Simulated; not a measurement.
**Run times of several calculations on CdSe with Sr replacing Cd**

CdSe with Sr replacing Cd, neutral cell. Cell: 32 atoms, space group P3m1, a = 8.600 Å, b = 8.600 Å, c = 14.040 Å, α = 90.00°, β = 90.00°, γ = 120.00°.

All runs are DFT with the program on 4 threads of Arm Neoverse V2 (aarch64; 8 cores open to the job, memory cap 8.0 GiB, no GPU), a shared host.

(1) Rank the runs by wall time, shortest first.
A. single point at relaxed positions, r2SCAN, 500 eV, 3×3×2 k-points, smearing 0.01 eV
B. single point, PBE, 420 eV, 3×3×2 k-points, smearing 0.01 eV
C. relaxation of the ions, PBE, 420 eV, 3×3×2 k-points, smearing 0.01 eV

Answers

(1) B (90 s, 5.3 GiB), A (3.3 min, 5.7 GiB), C (7.9 min, 5.5 GiB).
